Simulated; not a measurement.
# NbRh3: all-electron results

```
Nb Rh
1.0
     3.87893    0.00000    0.00000
     0.00000    3.87893    0.00000
     0.00000    0.00000    3.87893
Nb Rh
1 3
Cartesian
  0.0000 0.0000 0.0000
  0.0000 1.9395 1.9395
  1.9395 1.9395 0.0000
  1.9395 0.0000 1.9395
```

Atoms are numbered in the order listed.

Structure from Materials Project entry mp-2449 (possibly hypothetical), not relaxed further.

Levels of theory: DFT, r2SCAN, all-electron LAPW, scalar-relativistic; DFT, r2SCAN, PAW with the program's default frozen-core files, scalar-relativistic.

For LAPW: a Γ-centred 9×9×9 k mesh, Fermi–Dirac smearing of 0.03 eV, basis error target 1 meV/atom, no spin polarisation. PAW takes a cutoff of 500 eV at this cell (files made with PBE, cores remade for this functional). The runs share mesh, smearing and spin set-up. Values come from LAPW unless marked.

- Bader charges (from the PAW run): Nb1 +1.50, Rh2 -0.50 e
- Pressure at this cell: -2.51 GPa
- Volume per atom: 14.59 Å³

(1) Band gap: what does the calculation give?

(2) Density of states at the Fermi level (0.2 eV bin): what does the calculation give?

(3) Predict this quantity. Löwdin charges (with 0.34 e of the cell spilling out of the atomic basis, so their sizes and signs hang on that basis).

## Answers

(1) none: bands cross the Fermi level, a metal.

(2) 2.02 states/eV per cell.

(3) Nb1 0.14, Rh2 0.07 e.

Of two timed runs behind this (inputs of 4 atoms), the shorter needed 25 s of wall time and the longer 65 s, on one thread (processor not recorded). Launch command: `dft run input.yaml --threads 1 --pin off --max-ram 3072MiB --backend cpu --events-out ev --progress --plain --runs-dir out`. The program was a development build.
